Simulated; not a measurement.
Cu3N:

```
Cu N
1.0
     3.80700    0.00000    0.00000
     0.00000    3.80700    0.00000
     0.00000    0.00000    3.80700
Cu N
3 1
Cartesian
  0.0000 0.0000 1.9035
  0.0000 1.9035 0.0000
  1.9035 0.0000 0.0000
  0.0000 0.0000 0.0000
```

Base run:

- Program: an electronic-structure code
- Functional: PBEsol
- Potentials or basis: all-electron LAPW, scalar-relativistic
- Cutoff: 410 eV (chosen from the basis error)
- Basis error allowed: 0.002 eV/atom
- k mesh: 7 × 7 × 7
- Occupations: fermi-dirac, width 0.05 eV
- Spin: no spin polarisation
- Hubbard terms: Cu d U = 6 eV

Its results: band gap on the k mesh 1.66 eV, indirect (least direct gap 2.20 eV); pressure -0.5 GPa.

**Question.** After a change of settings the same cell gave: band gap on the k mesh 1.76 eV, indirect (least direct gap 2.46 eV); pressure 1.0 GPa. Which change was it?
A. hubbard terms from Cu d U = 6 eV to Cu d U = 8 eV
B. hubbard terms from Cu d U = 6 eV to none
C. hubbard terms from Cu d U = 6 eV to Cu d U = 2 eV

**Answer.** A.

Caveats: U is the effective U less J, on atomic orbitals that reach past the spheres; an odd mesh through Γ misses points on the zone boundary, where band edges often lie; the density of states is complete only up to the lowest level of the last band computed.

Timing: 5 timed runs behind this (inputs of 4 atoms) took 12 to 15 s of wall time each (median 15 s), on 2 threads of Arm Neoverse V2. Launch command: `dft run input.yaml --threads 2 --pin off --max-ram 8192MiB --backend cpu --events-out ev --progress --plain --runs-dir out`. The hosts were shared, so the times are rough. The program was a development build.
